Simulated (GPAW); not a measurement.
Write an ASE script for GPAW 26.7.0 that does the following.

| Item | Value |
| --- | --- |
| Task | single point |
| Functional | PBE |
| Potentials or basis | GPAW PAW data sets (gpaw-data 1.2.1) |
| Cutoff | 600 eV |
| Basis | pw |
| k mesh | 6 × 6 × 3 |
| Occupations | fermi-dirac, width 0.05 eV |
| Spin | no spin polarisation |
| Maxiter | 120 |
| Convergence | default |

The structure of MgTe lies in POSCAR:

```
MgTe
1.0
    4.5200000000      0.0000000000      0.0000000000
   -2.2600000000      3.9144348251      0.0000000000
    0.0000000000      0.0000000000      7.3300000000
Te Mg
2 2
Direct
    0.6666666667      0.3333333333      0.8850000000
    0.3333333333      0.6666666667      0.3850000000
    0.6666666667      0.3333333333      0.5000000000
    0.3333333333      0.6666666667      0.0000000000
```

The input as run:

run.py

```python
from ase.dft.bandgap import bandgap
from ase.io import read, write
from ase.units import GPa
from gpaw import GPAW, PW

atoms = read('POSCAR')

calc = GPAW(mode=PW(600),
            xc='PBE',
            kpts={'size': (6, 6, 3), 'gamma': True},
            occupations={'name': 'fermi-dirac', 'width': 0.05},
            nbands=28,
            maxiter=120,
            txt='gpaw.txt')
atoms.calc = calc
energy = atoms.get_potential_energy()
forces = atoms.get_forces()
stress = atoms.get_stress()
calc.write('gs.gpw')
write('result.traj', atoms)
print(f'Energy: {energy:.6f} eV')
print('Forces (eV/A):')
print(forces.round(4))
print('Stress (GPa):', (stress / GPa).round(3))
print('Fermi level:', round(calc.get_fermi_level(), 4), 'eV')
print(f'Gap: {bandgap(calc)[0]:.4f} eV, direct: {bandgap(calc, direct=True)[0]:.4f} eV')
```

Potentials or basis: GPAW PAW data sets (gpaw-data 1.2.1), pw.

Command:

```console
$ OMP_NUM_THREADS=1 python run.py
```

It gave:

| Item | Value |
| --- | --- |
| Pressure | 2.3 GPa |
| Largest force | 0.235 eV/Å |
| Band gap on the k mesh | 2.57 eV, direct |

Caveat: the cutoff is short for stress and forces, so pressures can be off by a GPa or more; spin-orbit coupling is left out, which moves the levels of the heavy elements; an odd mesh through Γ misses points on the zone boundary, where band edges often lie.

It took 72 s on 1 thread of Intel(R) Xeon(R) Processor @ 2.50GHz (Skylake/Cascade Lake), with other jobs on the host, peak memory 0.22 GiB.
